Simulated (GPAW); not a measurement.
# NiS (P6_3/mmc) in GPAW: single point with PBEsol

Aim: the single point of NiS with PBEsol.

All numbers are computed with GPAW 26.7.0; they aren't measurements. Logs are shortened: lines on timing, memory, paths and dates and some standing lists are left out, and cuts for length are marked. The log counts tension as positive stress, the text compression.

## 1. The crystal as given

It takes space group P6_3/mmc (No. 194, hexagonal). Conventional cell: a = 3.425 Å, b = 3.425 Å, c = 5.340 Å, α = 90.00°, β = 90.00°, γ = 120.00°. Ni (site symmetry -3m) is surrounded by 6 S at 2.39 Å and 2 Ni at 2.67 Å. S (site symmetry -6m2) has 6 Ni at 2.39 Å as nearest neighbours.

## 2. Single point, PBEsol, collinear spin, ferromagnetic start

File run.py:

```python
from ase import Atoms
from ase.dft.bandgap import bandgap
from ase.io import write
from ase.units import GPa
from gpaw import GPAW, PW, setup_paths

setup_paths.insert(0, '.')

atoms = Atoms(['Ni', 'Ni', 'S', 'S'],
              cell=[[3.425, 0.0, 0.0],
                    [-1.7125, 2.966137008, 0.0],
                    [0.0, 0.0, 5.34]],
              scaled_positions=[[0.0, 0.0, 0.5],
                                [0.0, 0.0, 0.0],
                                [0.6666666667, 0.3333333333, 0.75],
                                [0.3333333333, 0.6666666667, 0.25]],
              pbc=True)
atoms.set_initial_magnetic_moments([2.0, 2.0, 0.0, 0.0])

calc = GPAW(mode=PW(450),
            xc='PBEsol',
            kpts={'size': (7, 7, 4), 'gamma': True},
            occupations={'name': 'fermi-dirac', 'width': 0.05},
            nbands=39,
            maxiter=120,
            txt='gpaw.txt')
atoms.calc = calc
energy = atoms.get_potential_energy()
forces = atoms.get_forces()
stress = atoms.get_stress()
calc.write('gs.gpw')
write('result.traj', atoms)
print(f'Energy: {energy:.6f} eV')
print('Forces (eV/A):')
print(forces.round(4))
print('Stress (GPa):', (stress / GPa).round(3))
print('Moments:', calc.get_magnetic_moments().round(3))
print('Fermi level:', round(calc.get_fermi_level(), 4), 'eV')
print(f'Gap: {bandgap(calc)[0]:.4f} eV, direct: {bandgap(calc, direct=True)[0]:.4f} eV')
```

Potentials or basis: PAW data sets generated in the run's folder for this functional, pw.

The run is started by

```bash
$ gpaw-setup -f PBEsol Ni S
$ OMP_NUM_THREADS=1 python run.py
```

gpaw.txt:

```text
__  _  _
 | _ |_)|_||  |
 |__||  | ||/\| - 26.7.0

Input parameters:
  mode=PW(ecut=450.00000000000006),
  kpts=MonkhorstPack(size=(7, 7, 4), gamma=True),
  maxiter=120,
  nbands=39,
  occupations=Occupations(name='fermi-dirac', width=0.05),
  xc=XC(name='PBEsol')

Diagonalizing LCAO Hamiltonian
Converting LCAO to pw mode

            S

       NiS

       Ni

Atoms  # Å, Bohr magnetons
|   | symbol |         x |        y |        z |    initial magnetic moments |
|---|--------|-----------|----------|----------|-----------------------------|
| 0 |     Ni |  0.000000 | 0.000000 | 2.670000 | ( 0.0000,  0.0000,  2.0000) |
| 1 |     Ni |  0.000000 | 0.000000 | 0.000000 | ( 0.0000,  0.0000,  2.0000) |
| 2 |      S |  1.712500 | 0.988712 | 4.005000 | ( 0.0000,  0.0000,  0.0000) |
| 3 |      S | -0.000000 | 1.977425 | 1.335000 | ( 0.0000,  0.0000,  0.0000) |

Unit cell  # Å
| periodic |         x |        y |        z |  lengths |     angles |
|----------|-----------|----------|----------|----------|------------|
|      yes |  3.425000 | 0.000000 | 0.000000 | 3.425000 |  90.000000 |
|      yes | -1.712500 | 2.966137 | 0.000000 | 3.425000 |  90.000000 |
|      yes |  0.000000 | 0.000000 | 5.340000 | 5.340000 | 120.000000 |

Number of symmetries: 12
Symmetry operations  # r_c * U_cc + t_c -> r_c
|    | kind |            matrix            |
|----|------|------------------------------|
|  0 |  σ   |  1, 1, 0,  0,-1, 0,  0, 0, 1 |
|  1 |  S6  |  1, 1, 0, -1, 0, 0,  0, 0,-1 |
|  2 |  E   |  1, 0, 0,  0, 1, 0,  0, 0, 1 |
|  3 |  C2  |  1, 0, 0, -1,-1, 0,  0, 0,-1 |
|  4 |  C2  |  0, 1, 0,  1, 0, 0,  0, 0,-1 |
|  5 |  C3  |  0, 1, 0, -1,-1, 0,  0, 0, 1 |
|  6 |  S6  |  0,-1, 0,  1, 1, 0,  0, 0,-1 |
|  7 |  σ   |  0,-1, 0, -1, 0, 0,  0, 0, 1 |
|  8 |  σ   | -1, 0, 0,  1, 1, 0,  0, 0, 1 |
|  9 |  i   | -1, 0, 0,  0,-1, 0,  0, 0,-1 |
| 10 |  C3  | -1,-1, 0,  1, 0, 0,  0, 0, 1 |
| 11 |  C2  | -1,-1, 0,  0, 1, 0,  0, 0,-1 |

BZ-sampling:
  Number of BZ points: 196
  Number of IBZ points: 28

  Monkhorst-Pack size: [7, 7, 4]
  Monkhorst-Pack shift: [0.0, 0.0, 0.125]

K-points  # in reciprocal-cell coordinates
|     |                                coordinates |     weight |
|-----|--------------------------------------------|------------|
|   0 | (  0.00000000,   0.00000000,   0.00000000) | 0.00510204 |
|   1 | (  0.00000000,   0.00000000,   0.25000000) | 0.01020408 |
|   2 | (  0.00000000,   0.00000000,   0.50000000) | 0.00510204 |
|   3 | (  0.14285714,   0.00000000,  -0.25000000) | 0.03061224 |
|   4 | (  0.14285714,   0.00000000,   0.00000000) | 0.03061224 |
|   5 | (  0.14285714,   0.00000000,   0.25000000) | 0.03061224 |
|   6 | (  0.14285714,   0.00000000,   0.50000000) | 0.03061224 |
|   7 | (  0.28571429,  -0.14285714,   0.00000000) | 0.03061224 |
|   8 | (  0.28571429,  -0.14285714,   0.25000000) | 0.06122449 |
|   9 | (  0.28571429,  -0.14285714,   0.50000000) | 0.03061224 |
| ... |                                            |            |
|  27 | (  0.42857143,   0.42857143,   0.50000000) | 0.03061224 |

Plane wave coefficients: 1190
Cutoff: 450.00000000000006 eV

Spin-components: 2 (collinear spins)
Bands:           39
Projectors:      22
Spin-degeneracy: 1
Datatype:        complex128

Parallelization:
  kpt:    1
  domain: 1
  band:   1

Density:
  Valence electrons: 44.0
  Components: 2
  Grid points: [18 18 27]
  Charge: 0.0  # |e|

Potential:
  Grid points: [18 18 27]

species:
  Ni:
    name:    Nickel
    Z:       28.0
    valence: 16
    core:    12
    charge:  0.0  # [|e|]
    compensation charges:
      type: gauss
      rc: 0.36  # [Å]
      lmax: 2
    cutoffs:
      filter: 2.14  # [Å]
      core: 1.98  # [Å]
    projectors
    | kind |    occ | energy [eV] | rcut [Å] |
    |------|--------|-------------|----------|
    |   4s |  2.000 |      -5.661 |    1.164 |
    |   3p |  6.000 |     -71.261 |    1.207 |
    |   4p |  0.000 |      -1.193 |    1.207 |
    |   3d |  8.000 |      -8.901 |    1.138 |
    |    s |        |      21.550 |    1.164 |
    |    d |        |      18.310 |    1.138 |

    Using partial waves for Ni as LCAO basis

  S:
    name:    Sulfur
    Z:       16.0
    valence: 6
    core:    10
    charge:  0.0  # [|e|]
    compensation charges:
      type: gauss
      rc: 0.24  # [Å]
      lmax: 2
    cutoffs:
      filter: 1.77  # [Å]
      core: 1.66  # [Å]
    projectors
    | kind |    occ | energy [eV] | rcut [Å] |
    |------|--------|-------------|----------|
    |   3s |  2.000 |     -17.192 |    0.974 |
    |   3p |  4.000 |      -6.978 |    0.979 |
    |    s |        |      10.020 |    0.974 |
    |    p |        |      20.234 |    0.979 |
    |    d |        |       0.000 |    0.900 |

    Using partial waves for S as LCAO basis

Reference energy: -104345.576320  # eV

eigensolver:
  PPCG
  Converge bands: occupied
  niter=2

density mixing:
  MSR1-Mixer
  Pratt-step length: 0.05
  Maximum mixing coefficient: 0.75
  Old densities: 10
  SVD Regularization: 0.005
  Good broyden scale: 1.0
  Trust region scale: 1.0
  Backstep threshold: 4.0
  History deletion threshold: 6.0
  Fourier metric: weight=20.0, sigma=0.015

occupation numbers:
  Fermi-Dirac:
    width: 0.0500  # eV

poisson solver:
  ecut: 3600.0000000000005  # eV

xc functional:
  name: PBEsol with 2 nearest neighbor stencil

convergence criteria:
- Maximum [total energy] change in last 3 cyles: 0.0005 eV / valence electron
- Maximum integral of absolute [dens]ity change: 0.0001 electrons / valence electron
- Maximum integral of absolute [eigenst]ate change: 4e-08 eV^2 / valence electron
maximum number of iterations: 120

SCF iterations
|iter     | |      energy | eigst |  dens |  magmom |
|---------|-|-------------|-------|-------|---------|
|iter:   1| |  -25.467863 | +0.53 |       |  +4.0019|
|iter:   2| |  -25.224786 | -1.01 | -0.88 |  +3.8586|
|iter:   3| |  -25.313225 | -2.49 | -0.99 |  +3.1806|
|iter:   4| |  -25.621834 | -2.63 | -1.16 |  +2.0402|
|iter:   5| |  -26.117492 | -2.52 | -1.53 |  +0.8081|
|iter:   6| |  -25.841836 | -2.71 | -1.40 |  +0.8144|
|iter:   7| |  -25.838294 | -3.41 | -1.71 |  +0.4453|
|iter:   8| |  -25.853401c| -3.54 | -1.94 |  +0.2840|
|iter:   9| |  -25.859683c| -4.04 | -2.26 |  +0.0554|
|iter:  10| |  -25.859333c| -4.72 | -2.54 |  +0.0075|
|iter:  11| |  -25.859391c| -5.51 | -2.93 |  +0.0168|
|iter:  12| |  -25.859381c| -6.65 | -3.46 |  +0.0142|
|iter:  13| |  -25.859396c| -6.80 | -3.77 |  +0.0039|
|iter:  14| |  -25.859397c| -7.42c| -4.11c|  -0.0014|

Converged in 14 steps
Energy contributions relative to reference atoms: (reference = -104345.576320)

Energy contributions:
  Kinetic:          20.705074
  Coulomb:         -15.694697
  Zero:              0.277573
  External:          0.000000
  Xc:              -31.135586
  Entropy:          -0.023521
  Spinorbit:         0.000000
  ----------------------------
  Free energy:     -25.871158
  Extrapolated:    -25.859397

dipole moment: (-6.913958, -11.975326, -10.779715)  # |e|*Ang

Total magnetic moment: (0.000000, 0.000000, -0.001361)

Local magnetic moments
|        x |        y |         z |
|----------|----------|-----------|
| 0.000000 | 0.000000 |  0.005706 |  # Ni   0
| 0.000000 | 0.000000 | -0.006750 |  # Ni   1
| 0.000000 | 0.000000 | -0.000143 |  # S    2
| 0.000000 | 0.000000 | -0.000143 |  # S    3

Fermi level: 8.499
Eigenvalues  # (at kpt = [0.000, 0.000, 0.000])
| band index |      eig [eV] | occ [0-1] |      eig [eV] | occ [0-1] |
|------------|---------------|-----------|---------------|-----------|
|          0 |       -55.136 |     1.000 |       -55.136 |     1.000 |
|        ... |               |           |               |           |
|         14 |         6.222 |     1.000 |         6.221 |     1.000 |
|         15 |         6.222 |     1.000 |         6.221 |     1.000 |
|         16 |         6.957 |     1.000 |         6.957 |     1.000 |
|         17 |         6.957 |     1.000 |         6.957 |     1.000 |
|         18 |         7.079 |     1.000 |         7.079 |     1.000 |
|         19 |         7.080 |     1.000 |         7.079 |     1.000 |
[... 8 lines left out ...]
|         28 |        18.626 |     0.000 |        18.626 |     0.000 |
|         29 |        19.058 |     0.000 |        19.058 |     0.000 |
|        ... |               |           |               |           |
|         38 |        22.910 |     0.000 |        22.910 |     0.000 |

No gap
No difference between direct/indirect transitions

Forces  # eV/Ang
|        x |        y |        z |
|----------|----------|----------|
| -0.00000 |  0.00000 |  0.00000 |  # Ni   0
|  0.00000 |  0.00000 |  0.00000 |  # Ni   1
|  0.00000 | -0.00000 |  0.00049 |  # S    2
|  0.00000 |  0.00000 | -0.00049 |  # S    3

Stress tensor  # eV/Ang^3
|         x |         y |         z |
|-----------|-----------|-----------|
|  0.039813 | -0.000000 |  0.000000 |
| -0.000000 |  0.039813 | -0.000000 |
|  0.000000 | -0.000000 |  0.068375 |

# Writing to gs.gpw (mode='')
```

Run time: 1.7 min. Hardware: 1 thread of Arm Neoverse V1, shared host; peak memory 0.19 GiB.

What came out:

```
Free energy            : -25.8712 eV
Pressure               : -7.9 GPa
Band gap on the k mesh : none (metal or under the smearing width)
Net moment             : 0.00 μB per cell
```

Stress tensor (GPa, compression positive):
```
 -6.38   0.00   0.00
  0.00  -6.38   0.00
  0.00   0.00 -10.95
```

Levels at points of the mesh, in eV from the Fermi level:
Spin up:
| k point | band 18 | band 19 | band 20 | band 21 | band 22 | band 23 | band 24 | band 25 | band 26 | band 27 |
| --- | --- | --- | --- | --- | --- | --- | --- | --- | --- | --- |
| (0.00, 0.00, 0.00) | -1.54 | -1.42 | -1.42 | -0.92 | -0.36 | 1.63 | 1.63 | 3.56 | 4.22 | 6.66 |
| (0.00, 0.00, 0.50) | -2.01 | -1.53 | -1.52 | 0.63 | 0.63 | 0.63 | 0.63 | 5.24 | 5.24 | 7.37 |
Spin down:
| k point | band 20 | band 21 | band 22 | band 23 | band 24 | band 25 |
| --- | --- | --- | --- | --- | --- | --- |
| (0.00, 0.00, 0.00) | -1.42 | -0.92 | -0.36 | 1.63 | 1.63 | 3.56 |
| (0.00, 0.00, 0.50) | -1.52 | 0.62 | 0.62 | 0.63 | 0.63 | 5.24 |

Caveat: the cutoff is short for stress and forces, so pressures can be off by a GPa or more; the starting moments collapsed, and a magnetic state may lie lower; the stock nickel data set gives pressures a few GPa off other programs.
